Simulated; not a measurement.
# Does relaxation matter for the field gradients of CdS with Sn replacing Cd?

Start: a supercell of CdS (wurtzite type, P6_3mc) built from a structure deposited in the COD, with all atoms left at the host's positions.

```xyz
48
Lattice="8.3000 0.0000 0.0000 -6.2250 10.7820 0.0000 0.0000 0.0000 13.4740" Properties=species:S:1:pos:R:3 pbc="T T T"
Sn    0.0000    2.3960    0.0000
Cd    0.0000    2.3960    6.7370
Cd   -2.0750    5.9900    0.0000
Cd   -2.0750    5.9900    6.7370
Cd   -4.1500    9.5840    0.0000
Cd   -4.1500    9.5840    6.7370
Cd    4.1500    2.3960    0.0000
Cd    4.1500    2.3960    6.7370
Cd    2.0750    5.9900    0.0000
Cd    2.0750    5.9900    6.7370
Cd    0.0000    9.5840    0.0000
Cd    0.0000    9.5840    6.7370
Cd    2.0750    1.1980    3.3685
Cd    2.0750    1.1980   10.1055
Cd    0.0000    4.7920    3.3685
Cd    0.0000    4.7920   10.1055
Cd   -2.0750    8.3860    3.3685
Cd   -2.0750    8.3860   10.1055
Cd    6.2250    1.1980    3.3685
Cd    6.2250    1.1980   10.1055
Cd    4.1500    4.7920    3.3685
Cd    4.1500    4.7920   10.1055
Cd    2.0750    8.3860    3.3685
Cd    2.0750    8.3860   10.1055
S     0.0000    2.3960    2.5264
S     0.0000    2.3960    9.2634
S    -2.0750    5.9900    2.5264
S    -2.0750    5.9900    9.2634
S    -4.1500    9.5840    2.5264
S    -4.1500    9.5840    9.2634
S     4.1500    2.3960    2.5264
S     4.1500    2.3960    9.2634
S     2.0750    5.9900    2.5264
S     2.0750    5.9900    9.2634
S     0.0000    9.5840    2.5264
S     0.0000    9.5840    9.2634
S     2.0750    1.1980    5.8949
S     2.0750    1.1980   12.6319
S     0.0000    4.7920    5.8949
S     0.0000    4.7920   12.6319
S    -2.0750    8.3860    5.8949
S    -2.0750    8.3860   12.6319
S     6.2250    1.1980    5.8949
S     6.2250    1.1980   12.6319
S     4.1500    4.7920    5.8949
S     4.1500    4.7920   12.6319
S     2.0750    8.3860    5.8949
S     2.0750    8.3860   12.6319
```

Atoms are numbered from 1 in the order listed; like atoms form one site, named after its first atom.

Computed with an electronic-structure code: DFT, PBE, plane waves and PAW, scalar-relativistic, 420 eV cutoff, Γ-centred 3×2×2 k-points, Fermi–Dirac smearing 0.01 eV.

The largest force at the start is 1.3 eV/Å. Relaxing the ions at fixed cell moves them by 0.399 Å at most (atom 1, Sn) and 0.130 Å rms.

| site | atom | moved (Å) | first shell before | first shell after | V_zz before (10²¹ V/m²) | η before |
| --- | --- | --- | --- | --- | --- | --- |
| Sn | 1 | 0.399 | 4 S at 2.53–2.54 Å | 4 S at 2.67–2.77 Å | -0.25 | 0.61 |
| Cd2 | 2 | 0.032 | 4 S at 2.53–2.54 Å | 4 S at 2.53–2.55 Å | -0.18 | 0.02 |
| Cd3 | 3 | 0.042 | 4 S at 2.53–2.54 Å | 4 S at 2.52–2.54 Å | 1.01 | 0.57 |
| Cd5 | 5 | 0.108 | 4 S at 2.53–2.54 Å | 4 S at 2.52–2.54 Å | 1.11 | 0.21 |
| Cd6 | 6 | 0.051 | 4 S at 2.53–2.54 Å | 4 S at 2.53–2.54 Å | -0.35 | 0.06 |
| Cd7 | 7 | 0.131 | 4 S at 2.53–2.54 Å | 4 S at 2.52–2.54 Å | 1.00 | 0.87 |
| Cd9 | 9 | 0.137 | 4 S at 2.53–2.54 Å | 4 S at 2.52–2.54 Å | 0.97 | 0.53 |
| Cd11 | 11 | 0.124 | 4 S at 2.53–2.54 Å | 4 S at 2.51–2.54 Å | 1.04 | 0.36 |
| Cd13 | 13 | 0.175 | 4 S at 2.53–2.54 Å | 4 S at 2.52–2.53 Å | 1.04 | 0.95 |
| Cd14 | 14 | 0.079 | 4 S at 2.53–2.54 Å | 4 S at 2.53–2.57 Å | 0.54 | 0.29 |
| Cd16 | 16 | 0.129 | 4 S at 2.53–2.54 Å | 4 S at 2.53–2.54 Å | 0.53 | 0.24 |
| Cd19 | 19 | 0.076 | 4 S at 2.53–2.54 Å | 4 S at 2.53–2.54 Å | 1.05 | 0.94 |
| S25 | 25 | 0.262 | 1 Sn at 2.53 Å, 3 Cd at 2.54 Å | 3 Cd at 2.52–2.53 Å, 1 Sn at 2.74 Å | 0.26 | 0.14 |
| S38 | 38 | 0.261 | 3 Cd at 2.53–2.54 Å, 1 Sn at 2.54 Å | 3 Cd at 2.54–2.57 Å, 1 Sn at 2.67 Å | -0.19 | 0.59 |
| S40 | 40 | 0.300 | 3 Cd at 2.53–2.54 Å, 1 Sn at 2.54 Å | 3 Cd at 2.52–2.53 Å, 1 Sn at 2.74 Å | -0.16 | 0.61 |
| S44 | 44 | 0.398 | 3 Cd at 2.53–2.54 Å, 1 Sn at 2.54 Å | 3 Cd at 2.51–2.52 Å, 1 Sn at 2.77 Å | -0.22 | 0.36 |

Q: What are V_zz and η after the relaxation?

A: 

| site | atom | V_zz after | η after | change of V_zz |
| --- | --- | --- | --- | --- |
| Sn | 1 | 2.62 | 0.76 | +2.87 |
| Cd2 | 2 | 1.43 | 0.17 | +1.61 |
| Cd3 | 3 | 1.19 | 0.71 | – |
| Cd5 | 5 | 1.98 | 0.62 | – |
| Cd6 | 6 | -0.94 | 0.43 | -0.59 |
| Cd7 | 7 | -1.25 | 0.44 | – |
| Cd9 | 9 | -2.23 | 0.63 | – |
| Cd11 | 11 | -2.78 | 0.52 | – |
| Cd13 | 13 | -2.01 | 0.98 | – |
| Cd14 | 14 | 1.86 | 0.75 | +1.32 |
| Cd16 | 16 | 2.20 | 0.65 | +1.67 |
| Cd19 | 19 | -1.21 | 0.52 | – |
| S25 | 25 | -2.89 | 0.24 | -3.15 |
| S38 | 38 | 2.36 | 0.23 | +2.55 |
| S40 | 40 | -3.44 | 0.10 | -3.28 |
| S44 | 44 | -4.29 | 0.12 | -4.07 |

The largest change of V_zz along a kept axis is on S44, from -0.22 to -4.29. Small gradients that grow severalfold: S25 (0.26 to -2.89), Sn (-0.25 to 2.62), S38 (-0.19 to 2.36), Cd2 (-0.18 to 1.43) and 5 more sites. Where |V_zz| stays above 0.1 and the axes keep their order, η moves most on Cd14, from 0.29 to 0.75. On Cd16, Sn, S38, S40, Cd17, Cd10, S39, S31 and 2 more sites (not all in the table) V_xx and V_yy change places (or their axes turn by over 50°), so the two values of η hide a larger change. V_zz changes sign on S25 (same axis), Sn (axis turned by 40°), S38 (axis turned by 15°), Cd2 (axis turned by 12°), Cd17 (axis turned by 16°), Cd10 (axis turned by 41°), S39 (axis turned by 34°), S36 (same axis) (not all in the table). On Cd5, Cd19, Cd13, Cd11, Cd3, Cd7, Cd9, Cd15 and 23 more sites (not all in the table) the largest principal value lies along another axis in the second run, so the two V_zz can't be compared directly. The table leaves out 32 of the 48 sites, with |V_zz| up to 2.69; their tensors move by 2.35 at most along any direction. The statements above cover all sites. The electronic state changes along with the positions (a gap opens), so the changes aren't those of geometry alone. The host's own positions weren't relaxed first, so part of the change far from the defect can be the host's relaxation.

The defect repeats with the cell of 48 atoms, so it feels its images: sites between two images don't show the values beside a lone defect, and zeros or small values of η there can come from the images' arrangement. Cd and S carry a gradient in the pure host already, so the values there aren't the defect's effect alone. The shape of the repeated cell lowers the symmetry of the defect's site from 3m to 1, so η and the spread among like neighbours partly reflect the cell.
Before: The run isn't spin-polarised, and a state with spin may lie lower. The defect cell has no gap above 0.1 eV on its mesh, so the values can hang on the smearing and the k-mesh. Without spin–orbit coupling (the program notes it for Cd and Sn) the gradients can shift by some per cent, and by up to a factor of two as the program warns. The neighbours have not yet relaxed around the defect (largest force 1.3 eV/Å), and relaxing can change the values around it severalfold.
After: Without spin–orbit coupling (the program notes it for Cd and Sn) the gradients can shift by some per cent, and by up to a factor of two as the program warns. With a gap of 0.6 eV on this mesh, small gradients can still move by 0.1 × 10²¹ V/m² or more as the k-mesh gets denser.

Of two timed runs behind this (inputs of 48 atoms), the shorter took 2.9 min of wall time and the longer 14 min, on 4 threads of Arm Neoverse V2. Launch command: `dft run input.yaml --threads 4 --pin off --max-ram 10240MiB --backend cpu --events-out ev --progress --plain --runs-dir out`. The machines were shared with other jobs. The program was a development build.
